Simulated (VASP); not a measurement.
## BiTeBr under changes of volume

One of the cells (37.230 Å³/atom); the others are scaled copies at fixed shape and fractional positions:

```xyz
3
Lattice="4.3382 0.0000 0.0000 -2.1691 3.7570 0.0000 0.0000 0.0000 6.8529" Properties=species:S:1:pos:R:3 pbc="T T T"
Bi    0.0000    0.0000    0.0421
Te    0.0000    2.5046    1.7881
Br    2.1691    1.2523    5.0226
```

The cell is a database's computed one.

```yaml
Program: VASP 6.6.1
Functional: PBE
Potentials_or_basis: VASP PAW PBE potentials, release 64 (Bi_d, Te, Br)
Cutoff: 520 eV
k_mesh: 7 × 7 × 4
Occupations: fermi-dirac, width 0.05 eV
Spin: no spin polarisation
```

```tsv
volume (Å³/atom)	energy over the lowest point (meV/atom)	pressure (GPa)	largest force (eV/Å)
34.310	35.02	3.9	0.704
35.040	?	?	?
35.770	8.92	1.8	0.305
37.230	0.00	0.1	0.040
37.960	0.90	-0.6	0.194
38.690	4.90	-1.2	0.337
```

**Question.** What does the run at 35.040 Å³/atom give?

**Answer.** Energy over the lowest point 19.58 meV/atom; pressure 2.8 GPa; largest force 0.497 eV/Å.

Worked out: A Birch-Murnaghan fit of order 3 (a polynomial in V^(-2/3)) to the other rows has its minimum at 37.39 Å³/atom with B0 = V·E''(V) = 38 GPa and B' = 4.5 at fixed shape and positions, which overstates the stiffness. It gives 19.58 meV/atom at 35.040 Å³/atom, against the run's 19.58, and -dE/dV = 2.8 GPa, against 2.8.

Energies are extrapolated to zero smearing.

Caveats: this functional lacks dispersion, which binds the layers, so the pressure and a relaxed spacing across them are unreliable.

Timing: 6 timed runs behind this (PBE equation of state; inputs of 3 atoms) needed 29 to 51 s of wall time each (median 46 s), on one MPI rank of Intel Xeon 6975P-C (Granite Rapids). Launch command: `mpirun -np 1 vasp_std > vasp.out`. The hosts were shared with other jobs.
